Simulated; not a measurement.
## Tl2S with phosphorus replacing S: a ladder of calculations

Cell of run 1: a cell of Tl2S (space group R3) built from an entry of the Crystallography Open Database (COD), with all atoms left at the host's positions.

Space group R3:H (No. 146); a = 12.1500, c = 18.1900 Å, γ = 120.00°.

```csv
site,Wyckoff,site symmetry,x,y,z
Tl1,9b,1,0.4590,0.8697,0.5886
Tl4,9b,1,0.8018,0.5732,0.5698
Tl7,9b,1,0.1398,0.2386,0.5675
Tl10,9b,1,0.5740,0.7727,0.7713
Tl13,9b,1,0.2066,0.0821,0.4179
Tl16,9b,1,0.2045,0.0791,0.7517
S19,3a,3.,0.0000,0.0000,0.0365
S20,3a,3.,0.0000,0.0000,0.3078
P,3a,3.,0.0000,0.0000,0.6406
S22,9b,1,0.6692,0.9963,0.3602
S25,9b,1,0.3325,0.9901,0.6467
```

One atom of each set is listed; the run and its k-mesh use a cell of 27 atoms with edges of 9.27, 9.27, 9.27 Å.

Relaxed positions (PBE, cell held):

Tl1 (0.4642, 0.8587, 0.5933)
Tl4 (0.8072, 0.5821, 0.5711)
Tl7 (0.1413, 0.2401, 0.5624)
Tl10 (0.5828, 0.7735, 0.7767)
Tl13 (0.2020, 0.0766, 0.4165)
Tl16 (0.1902, 0.0652, 0.7452)
S19 (0.0000, 0.0000, 0.0486)
S20 (0.0000, 0.0000, 0.3016)
P (0.0000, 0.0000, 0.6264)
S22 (0.6677, 0.9897, 0.3653)
S25 (0.3382, 0.9874, 0.6459)

All runs are DFT with the program (plane waves and PAW, scalar-relativistic unless spin–orbit coupling is named, Γ-centred meshes, Fermi–Dirac smearing where given) in this cell, at cell charge -1.

Run 1: PBE, atoms at the host's positions; 420 eV, 2×2×2 k-points, smearing 0.01 eV.
Run 2: PBE, atoms relaxed; 420 eV, 2×2×2 k-points, smearing 0.01 eV.
Run 3: r2SCAN, at the relaxed atoms; 500 eV, 2×2×2 k-points, smearing 0.01 eV.

(1) What does each run give, and what moves the gradients most?

Results:

(1) 

```csv
run,Tl1 V_zz (η),Tl7 V_zz (η),Tl13 V_zz (η),P V_zz (η)
1,-15.76 (0.55),-25.3 (0.61),-14.47 (0.73),0.63 (0.00)
2,-13.61 (0.40),-30.7 (0.43),-12.55 (0.98),0.097 (0.00)
3,-14.88 (0.42),-34.1 (0.42),-14.03 (0.90),-0.067 (0.00)
```

V_zz in 10²¹ V/m²; 4 of the 11 sets of like atoms are followed. Against run 1, the gradient tensors on these sites move by at most 7.49 in run 2 (Tl7), 10.07 in run 3 (Tl7). Taken one at a time, the positions of the atoms (as given or relaxed) move the tensors on these sites by up to 7.49 (largest principal value of the change, on Tl7), the functional (r2SCAN with its higher cutoff) by 3.47 (Tl7).

The defect repeats with the cell of 27 atoms, so it feels its images: sites between two images don't show the values beside a lone defect, and zeros or small values of η there can come from the images' arrangement. Tl carries a gradient in the pure host already, so the values there aren't the defect's effect alone. A uniform background compensates the cell's charge. Leaving out spin–orbit coupling shifts gradients on Tl by a few per cent in wide-gap crystals, and can shift them far more where the calculated gap is small or absent, as here. The relaxation keeps the site symmetry 3 of the start, so the impurity can move only along its axis; a start off the site could end lower. In runs 1, 2 the gap is small for the k-mesh or the smearing, and small gradients can still move by 0.1 × 10²¹ V/m² or more. In run 1 the atoms aren't at the calculated equilibrium (largest force 0.27 eV/Å).

Timing: 3 timed runs behind this (inputs of 27 atoms) took 4.3 to 12 min of wall time each, on one thread of AMD EPYC 7571. Launch command: `dft run input.yaml --threads 1 --pin off --max-ram 3072MiB --backend cpu --events-out ev --progress --plain --runs-dir out`. The machines were shared, so the times are rough. The program was a development build.
